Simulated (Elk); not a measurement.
An Elk run on V with settings drawn from a wide range, so not all are converged; totals and levels move with the basis, and no second program has checked them. Computed with Elk 11.2.3 with local patches, DFT, revPBE, all-electron APW+lo, Dirac cores, scalar-relativistic bands. Elk's input is in atomic units.

Command: `OMP_NUM_THREADS=1 elk` The run took 31 s on 1 thread of AMD EPYC 7R13 Processor (Zen 3), with other jobs on the host, peak memory 0.11 GiB.

```
tasks
  0
  110
  115

xctype
  21

rgkmax
  7.5

gmaxvr
  18

lmaxapw
  10

lmaxo
  8

lmaxi
  3

nrmtscf
  2

nempty
  12

epspot
  1e-06

epsengy
  0.0001

maxscl
  60

swidth
  0.0005

stype
  3

lradstp
  4

mixtype
  3

hmaxvr
  4

nxlo
  2

tforce
  .true.

lorbcnd
  .true.

sppath
  './'

avec
  5.04928804400 0.00000000000 0.00000000000
  -2.52464402201 4.37281171714 0.00000000000
  0.00000000000 0.00000000000 9.15775371462

atoms
  1
  'V.in'
  2
  0.666666666667 0.333333333333 0.750000000000   0.000 0.000 0.000
  0.333333333333 0.666666666667 0.250000000000   0.000 0.000 0.000

ngridk
  10 10 5
```

Muffin-tin radii in the species files: V 2.26 bohr.

Structure from Materials Project entry mp-2647074 (possibly hypothetical), not relaxed further. The listed cell was then made from it by scaling, straining or moving an atom.

Problem. What does the run give?

Solution. It converged; total energy -1898.8548 Ha, charge error 0.0002 e; sphere charges V1 21.25, V2 21.25 e; gap none; V1 core levels 1s 5358.3, 2s 596.7, 2p1/2 501.8, 2p3/2 494.7 eV below the Fermi level; 14 SCF iterations.
